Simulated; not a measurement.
One structure, 4 elements: LiBr, KBr, RbBr, CsBr

Plane-wave DFT with scalar-relativistic PAW potentials, cutoff 420 eV, Γ-centred meshes chosen by cell and gap, Gaussian smearing with energies taken to zero width. Every cell was relaxed (cell and atoms) in a run of its own, within the symmetry of its start. Functional: PBEsol.

All members share space group Fm-3m and the same sites; only the element on one set of sites changes (Li, K, Rb, Cs). Members needn't be the stable form of their composition. Energies over the elements, where given, are against the elements' standard states in the same functional (H₂, N₂, O₂ and halogens uncorrected, Hg as a solid). The first member:

Space group Fm-3m (No. 225). a = 5.412 Å, b = 5.412 Å, c = 5.412 Å, α = 90.00°, β = 90.00°, γ = 90.00°
```json
{"atom": "Li", "site": "4a", "symmetry": "m-3m", "x": "0.0000", "y": "0.0000", "z": "0.0000"}
{"atom": "Br", "site": "4b", "symmetry": "m-3m", "x": "0.5000", "y": "0.0000", "z": "0.0000"}
```

| compound | V (Å³/atom) | a (Å) | gap on mesh (eV) | energy over elements (eV/atom) |
| --- | --- | --- | --- | --- |
| LiBr | 19.81 | 5.412 | 4.98 | -1.559 |
| RbBr | 40.18 | 6.850 | 4.22 | -1.742 |
| CsBr | 46.41 | 7.187 | 4.34 | -1.787 |

Task: Predict the member with K.

Result: V (Å³/atom) 35.12, a (Å) 6.550, gap on mesh (eV) 4.34, energy over elements (eV/atom) -1.742. Interpolating linearly in period between Li and Rb would give 33.39 Å³/atom (4.9 % too small) and a gap of 4.47 eV, with -1.681 eV/atom over the elements. Over the whole series the volume grows at each step down the group; the gap has no steady trend; binding against the elements strengthens.

Spin-orbit coupling is left out, which matters for the bands of heavy elements.

Run times: 9 timed runs behind this took 1.3 to 9.1 s of wall time each (median 3.1 s), on 1 to 4 threads of various Arm Neoverse and Intel Xeon processors (where recorded). Launch command of the longest: `dft run input.yaml --threads 1 --pin off --max-ram 2560MiB --backend cpu --events-out ev --progress --plain --runs-dir out`. Some hosts were shared, so the times are rough. The program was a development build.
